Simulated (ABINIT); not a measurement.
# Li2TiO3 (C2/c) in ABINIT: reference runs

How does Li2TiO3 come out in PBE? The cell is run as given.

Everything below comes from runs of ABINIT 10.8.3 (patched build). Logs are shortened: lines on timing, memory, paths and dates and some standing lists are left out, and cuts for length are marked. The log counts tension as positive stress, the text compression.

**1. The crystal as given**

The structure is monoclinic, space group C2/c (No. 15). The conventional cell has a = 5.142 Å, b = 8.562 Å, c = 5.034 Å, α = 90.00°, β = 111.93°, γ = 90.00°. Ti (site symmetry 2) has 6 O at 1.95 to 1.98 Å as nearest neighbours. O (site symmetry -1) has 2 Ti at 1.98 Å and 4 Li at 2.03 to 2.11 Å as nearest neighbours. O (site symmetry 1) has 2 Ti at 1.95 to 1.97 Å and 3 Li at 1.99 to 2.08 Å as nearest neighbours. Around Li (site symmetry 2) lie 6 O at 2.07 to 2.11 Å. Li (site symmetry 2) has 6 O at 1.99 to 2.27 Å as nearest neighbours.

The cell comes from a database or a generator and needn't be the stable form of this composition.

**2. Single point, PBE**

Input file run.abi:

```
# Pseudopotentials
pp_dirpath "./"
pseudos "Ti.GGA_PBE-JTH.xml, O.GGA_PBE-JTH.xml, Li.GGA_PBE-JTH.xml"

# Structure
acell 4.9935619694 4.9935619694 5.0340908907 Angstrom
rprim
     0.5148716305    -0.8572672886     0.0000000000
     0.5148716305     0.8572672886     0.0000000000
    -0.3735050869     0.0000000000     0.9276281313
ntypat 3
znucl 22 8 3
natom 12
typat 1 1 2 2 2 2 2 2 3 3 3 3
xred
     0.5896021000     0.4103979000     0.7500000000
     0.4103979000     0.5896021000     0.2500000000
     0.0000000000     0.5000000000     0.0000000000
     0.6493845900     0.7983304600     0.0111928800
     0.5000000000     0.0000000000     0.5000000000
     0.3506154100     0.2016695400     0.9888071200
     0.2016695400     0.3506154100     0.4888071200
     0.7983304600     0.6493845900     0.5111928800
     0.2437255100     0.7562744900     0.7500000000
     0.9194118500     0.0805881500     0.7500000000
     0.7562744900     0.2437255100     0.2500000000
     0.0805881500     0.9194118500     0.2500000000
chkprim 0
chksymtnons 0
tolsym 1.0e-6

# Plane-wave basis
ecut 23.0
pawecutdg 45.0
pawxcdev 0

# k points
kptopt 1
ngkpt 7 7 6
nshiftk 1
shiftk 0.0 0.0 0.0

# Exchange and correlation
ixc 11

# Bands and occupations
nband 44
occopt 3
tsmear 0.00183747

# SCF cycle
nstep 100
tolvrs 1.0e-9

# Output
iomode 3
prtwf 0
prteig 0
prtebands 0
enunit 2
prtden 1
prtvha 1
prtvclmb 1
prtpot 1
```

Potentials or basis: JTH PAW PBE v2.0.

Run with:

```bash
mpirun --bind-to none -np 4 abinit run.abi > log 2>&1
```

run.abo:

```text
.Version 10.8.3 of ABINIT
 Symmetries : space group C2/c (# 15); Bravais mC (1-face-center monocl.)
================================================================================
 Values of the parameters that define the memory need of the present run
     intxc =       0    ionmov =       0      iscf =      17    lmnmax =      18
     lnmax =       6     mgfft =      45  mpssoang =       3    mqgrid =    3001
     natom =      12  nloc_mem =       2    nspden =       1   nspinor =       1
    nsppol =       1      nsym =       4    n1xccc =       1    ntypat =       3
    occopt =       3   xclevel =       2
       mpw =        3677          nfft =       91125          nkpt =          88
Pmy_natom=         3
 PAW method is used; the additional fine FFT grid is defined by:
   mgfftf=        60    nfftf =    216000
================================================================================
================================================================================

--------------------------------------------------------------------------------
------------- Echo of variables that govern the present computation ------------
--------------------------------------------------------------------------------
 -outvars: echo values of preprocessed input variables --------
            acell      9.4364645149E+00  9.4364645149E+00  9.5130530764E+00 Bohr
              amu      4.78800000E+01  1.59994000E+01  6.94100000E+00
          chkprim           0
      chksymtnons           0
             ecut      2.30000000E+01 Hartree
           enunit           2
                       outvar_i_n : Printing only first  50 k-points.
              ixc          11
                       outvar_i_n : Printing only first  50 k-points.
         kptrlatt        7    0    0      0    7    0      0    0    6
          kptrlen      5.70783185E+01
            natom          12
            nband          44
            ngfft          45      45      45
          ngfftdg          60      60      60
             nkpt          88
            nstep         100
             nsym           4
           ntypat           3
                       prtocc : prtvol=0, do not print more k-points.
           occopt           3
        pawecutdg      4.50000000E+01 Hartree
         pawxcdev           0
        prtebands           0
           prteig           0
           prtpot           1
         prtvclmb           1
           prtvha           1
            prtwf           0
            rprim      5.1487163050E-01 -8.5726728860E-01  0.0000000000E+00
                       5.1487163050E-01  8.5726728860E-01  0.0000000000E+00
                      -3.7350508690E-01  0.0000000000E+00  9.2762813130E-01
          spgroup          15
           tolsym      1.00000000E-06
           tolvrs      1.00000000E-09
[... 323 lines left out ...]
'-kT*entropy'       : -6.61432259986793E-14
total_energy        : -2.44978977087437E+02
total_energy_eV     : -6.66621756767157E+03
...

--- !EnergyTermsDC
iteration_state     : {dtset: 1, }
comment             : '"Double-counting" decomposition of free energy'
band_energy         : -3.63056612308675E+01
Ewald energy        : -1.69243512521607E+02
psp_core            :  1.05284025702077E+01
xc_dc               : -5.03173076956179E+01
PAW spherical_terms :  3.59101557946941E-01
internal            : -2.44978977319938E+02
'-kT*entropy'       : -6.61432259986793E-14
total_energy_dc     : -2.44978977319938E+02
total_energy_dc_eV  : -6.66621757399824E+03
...

--- !EnergyTermsWithPAWCore
iteration_state     : {dtset: 1, }
comment             : 'Components of total free energy, including PAW core contributions'
Total energy        : -2.18997168209157E+03
Total energy DC     : -2.18997168232407E+03
Total energy (eV)   : -5.95921653091545E+04
Total energy DC (eV): -5.95921653154812E+04
...

 Cartesian components of stress tensor (hartree/bohr^3)
  sigma(1 1)= -1.39499005E-04  sigma(3 2)=  0.00000000E+00
  sigma(2 2)= -1.51623376E-04  sigma(3 1)= -6.05742882E-06
  sigma(3 3)= -1.43295810E-04  sigma(2 1)=  0.00000000E+00

-Cartesian components of stress tensor (GPa)         [Pressure=  4.2603E+00 GPa]
- sigma(1 1)= -4.10420243E+00  sigma(3 2)=  0.00000000E+00
- sigma(2 2)= -4.46091374E+00  sigma(3 1)= -1.78215709E-01
- sigma(3 3)= -4.21590828E+00  sigma(2 1)=  0.00000000E+00

== END DATASET(S) ==============================================================
================================================================================

 -outvars: echo values of variables after computation  --------
            acell      9.4364645149E+00  9.4364645149E+00  9.5130530764E+00 Bohr
           etotal     -2.4497897732E+02
            fcart      7.1466620676E-20  7.0674262113E-04  4.4737501112E-20
                       3.7418497874E-20 -7.0674262113E-04  6.2477972238E-22
                       2.3245065069E-22 -9.3173624198E-21 -4.4239138951E-21
                       1.5512269913E-03  9.3228209012E-04  3.4294908419E-04
                       2.3245065069E-22 -9.3173624198E-21 -4.4239138951E-21
                      -1.5512269913E-03 -9.3228209012E-04 -3.4294908419E-04
                      -1.5512269913E-03  9.3228209012E-04 -3.4294908419E-04
                       1.5512269913E-03 -9.3228209012E-04  3.4294908419E-04
                      -7.5091471696E-22  2.8503998558E-05 -3.9627978976E-21
                      -1.1570822924E-22 -1.7700754357E-05 -4.1480816862E-21
                      -1.5735917899E-21 -2.8503998558E-05 -6.0081717754E-21
                       5.8060953062E-22  1.7700754357E-05 -4.6997461040E-21
            rprim      5.1487163050E-01 -8.5726728860E-01  0.0000000000E+00
                       5.1487163050E-01  8.5726728860E-01  0.0000000000E+00
                      -3.7350508690E-01  0.0000000000E+00  9.2762813130E-01
           strten     -1.3949900515E-04 -1.5162337610E-04 -1.4329580982E-04
                       0.0000000000E+00 -6.0574288167E-06  0.0000000000E+00
           xangst      1.1608494765E+00 -7.6714044496E-01  3.5023232443E+00
                       2.1009787543E+00  7.6714044496E-01  1.1674410814E+00
                       1.2855216966E+00  2.1404086650E+00  0.0000000000E+00
                       3.7010927061E+00  6.3761006152E-01  5.2268111726E-02
                       3.4539241880E-01 -2.1404086650E+00  2.3348821629E+00
                      -4.3926447536E-01 -6.3761006152E-01  4.6174962140E+00
                       5.0086480244E-01  6.3761006152E-01  2.2826140511E+00
                       2.7609634283E+00 -6.3761006152E-01  2.3871502746E+00
                       1.1608494765E+00  2.1941285560E+00  3.5023232443E+00
                       1.1608494765E+00 -3.5908510317E+00  3.5023232443E+00
                       2.1009787543E+00 -2.1941285560E+00  1.1674410814E+00
                       2.1009787543E+00  3.5908510317E+00  1.1674410814E+00
             xred      5.8960210000E-01  4.1039790000E-01  7.5000000000E-01
                       4.1039790000E-01  5.8960210000E-01  2.5000000000E-01
                       2.9040138157E-17  5.0000000000E-01  0.0000000000E+00
                       6.4938459000E-01  7.9833046000E-01  1.1192880000E-02
                       5.0000000000E-01  2.1260421328E-17  5.0000000000E-01
                       3.5061541000E-01  2.0166954000E-01  9.8880712000E-01
                       2.0166954000E-01  3.5061541000E-01  4.8880712000E-01
                       7.9833046000E-01  6.4938459000E-01  5.1119288000E-01
                       2.4372551000E-01  7.5627449000E-01  7.5000000000E-01
                       9.1941185000E-01  8.0588150000E-02  7.5000000000E-01
                       7.5627449000E-01  2.4372551000E-01  2.5000000000E-01
                       8.0588150000E-02  9.1941185000E-01  2.5000000000E-01
 Calculation completed.
```

It took 5.6 min on 4 MPI ranks of Arm Neoverse V1, shared host; peak memory 0.96 GiB.

Results:

```
Free energy            : -6666.2176 eV
Pressure               : 4.3 GPa
Largest force          : 0.095 eV/Å
Band gap on the k mesh : 2.55 eV, indirect (least direct gap 2.63 eV)
```

Forces in eV/Å, atoms in the order of the input:
```
Ti   0.000  0.036  0.000
Ti   0.000 -0.036  0.000
O    0.000  0.000  0.000
O    0.080  0.048  0.018
O    0.000  0.000  0.000
O   -0.080 -0.048 -0.018
O   -0.080  0.048 -0.018
O    0.080 -0.048  0.018
Li   0.000  0.001  0.000
Li   0.000 -0.001  0.000
Li   0.000 -0.001  0.000
Li   0.000  0.001  0.000
```

Levels at points of the mesh, in eV from the valence-band top:
| k point | band 34 | band 35 | band 36 | band 37 | band 38 | band 39 |
| --- | --- | --- | --- | --- | --- | --- |
| (0.00, 0.00, 0.00) | -0.13 | -0.12 | 0.00 | 3.09 | 3.38 | 3.48 |
| (0.00, 0.00, 0.50) | -0.73 | -0.31 | -0.31 | 3.47 | 3.47 | 3.76 |

Caveat: an odd mesh through Γ misses points on the zone boundary, where band edges often lie; the atomic spheres overlap.
